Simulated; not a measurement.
Li₂SeO₄ — ¹⁷O NMR of the central transition

Cell: a Materials Project structure (computed, not necessarily an observed phase).

Space group R-3:H (No. 148); a = 13.2382, c = 11.7437 Å, γ = 120.00°.

```
site  Wyckoff  site symmetry       x       y       z
 Li1      18f              1  0.2175  0.0497  0.5919
 Li3      18f              1  0.1264  0.4488  0.5556
  Se      18f              1  0.9264  0.1852  0.3215
 O19      18f              1  0.1853  0.1776  0.5684
 O21      18f              1  0.1862  0.1356  0.2644
 O22      18f              1  0.3929  0.1801  0.3556
 O24      18f              1  0.6787  0.6270  0.5669
```

One atom of each set is listed; the run and its k-mesh use a cell of 42 atoms with edges of 8.59, 8.59, 8.59 Å.

All values are calculated (DFT, r2SCAN, plane waves and PAW, scalar-relativistic, 500 eV cutoff, Γ-centred 3×3×3 k-points, Fermi–Dirac smearing 0.02 eV), not measured.

¹⁷O has I = 5/2 and Q = -25.58 mb (Pyykkö 2018); at 9.4 T its Larmor frequency is ν₀ = 54.3 MHz. Only the quadrupole interaction is simulated: positions count from each site's isotropic chemical shift, and shift anisotropy, dipolar and J coupling are left out.

Task: Simulate the second-order pattern (static powder, Gaussian broadening 5 kHz) of site O21 (1 Se at 1.68 Å, 2 Li at 2.05–2.08 Å).

Result: The calculation gives C_Q = -11.4 MHz and η = 0.22, so ν_Q = 1.71 MHz and the centre of gravity lies at -267 ppm (-14.5 kHz).

```csv
offset (kHz),height
-63.45,0
-60.23,9
-57.02,35
-53.80,54
-50.58,59
-47.36,64
-44.15,72
-40.93,86
-37.71,100
-34.49,90
-31.28,74
-28.06,66
-24.84,61
-21.62,58
-18.40,56
-15.19,54
-11.97,53
-8.75,53
-5.53,52
-2.32,51
0.90,46
4.12,43
7.34,45
10.55,48
13.77,54
16.99,63
20.21,83
23.43,94
26.64,70
29.86,38
33.08,9
36.30,0
```

At O21 V_zz points along its shortest bond, to Se (within 3°).

At this cell the r2SCAN pressure is -5 GPa, so with r2SCAN the cell would shrink if it were relaxed. The entry's cell may itself be off. The largest force is 1.0 eV/Å, so the atoms aren't at the calculated equilibrium and relaxing them would move these values.

Hardware: 1 thread of Arm Neoverse V1 (aarch64; 8 cores open to the job, memory cap 2.5 GiB, no GPU), a shared host with a load of 0.3 a core. Wall time 3.1 min, CPU time 3.1 min, peak memory 2 GiB.
